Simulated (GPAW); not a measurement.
A calculation with GPAW 26.7.0 of LaSe (ASE script, structure typed inline):

The input run.py:

```python
from ase import Atoms
from ase.dft.bandgap import bandgap
from ase.io import write
from ase.units import Bohr, GPa
from gpaw import GPAW, PW
from gpaw.elf import elf_from_dft_calculation

atoms = Atoms(['La', 'Se'],
              cell=[[3.713578, 0.0, 0.0],
                    [0.0, 3.713578, 0.0],
                    [0.0, 0.0, 3.713578]],
              scaled_positions=[[0.0, 0.0, 0.0],
                                [0.5, 0.5, 0.5]],
              pbc=True)

calc = GPAW(mode=PW(800),
            xc='PBE',
            kpts={'size': (7, 7, 7), 'gamma': True},
            occupations={'name': 'fermi-dirac', 'width': 0.05},
            nbands=21,
            convergence={'density': 1e-05, 'energy': 1e-05},
            maxiter=150,
            txt='gpaw.txt')
atoms.calc = calc
energy = atoms.get_potential_energy()
forces = atoms.get_forces()
stress = atoms.get_stress()
calc.write('gs.gpw')
write('result.traj', atoms)
print(f'Energy: {energy:.6f} eV')
print('Forces (eV/A):')
print(forces.round(4))
print('Stress (GPa):', (stress / GPa).round(3))
print('Fermi level:', round(calc.get_fermi_level(), 4), 'eV')
print(f'Gap: {bandgap(calc)[0]:.4f} eV, direct: {bandgap(calc, direct=True)[0]:.4f} eV')

# fields on the real-space grid
write('density.cube', atoms, data=calc.get_pseudo_density() * Bohr**3)
write('potential.cube', atoms, data=calc.get_electrostatic_potential())
write('elf.cube', atoms, data=elf_from_dft_calculation(calc).data)
```

Potentials or basis: GPAW PAW data sets (gpaw-data 1.2.1), pw.

Run with:

```console
$ OMP_NUM_THREADS=1 python run.py
```

The cell comes from a database or a generator and needn't be the stable form of this composition.

Q: Write the same calculation in another form: native input, structure from a POSCAR.

A: As run:

Contents of run.py:

```python
from ase.io import read
from gpaw import PW
from gpaw.dft import DFT

atoms = read('POSCAR')

dft = DFT(atoms,
          mode=PW(800),
          xc='PBE',
          kpts={'size': (7, 7, 7), 'gamma': True},
          occupations={'name': 'fermi-dirac', 'width': 0.05},
          nbands=21,
          convergence={'density': 1e-05, 'energy': 1e-05},
          maxiter=150,
          txt='gpaw.txt')
print(f'Energy: {dft.calculate_energy():.6f} eV')
print('Forces (eV/A):')
print(dft.calculate_forces().round(4))
print('Stress (eV/A^3):', dft.calculate_stress().round(6))
dft.write_gpw_file('gs.gpw')
```

The input POSCAR:

```
LaSe
1.0
    3.7135780000      0.0000000000      0.0000000000
    0.0000000000      3.7135780000      0.0000000000
    0.0000000000      0.0000000000      3.7135780000
La Se
1 1
Direct
    0.0000000000      0.0000000000      0.0000000000
    0.5000000000      0.5000000000      0.5000000000
```

Potentials or basis: GPAW PAW data sets (gpaw-data 1.2.1), pw.

Run with:

```bash
$ OMP_NUM_THREADS=1 python run.py
```

Both were run:

|  | ASE script, structure typed inline | native input, structure from a POSCAR |
| --- | --- | --- |
| Pressure | 0.1 GPa | 0.1 GPa |
| Band gap on the k mesh | none (metal or under the smearing width) | none (metal or under the smearing width) |

Keys that steer only the numerical path or the files written may differ.

Caveat: one-centre terms of the f shell are cut off.

Of two timed runs behind this (PBE single point; inputs of 2 atoms), the shorter took 18 s of wall time and the longer 21 s, on one thread of Arm Neoverse V1. The hosts were shared with other jobs, which can slow a run.
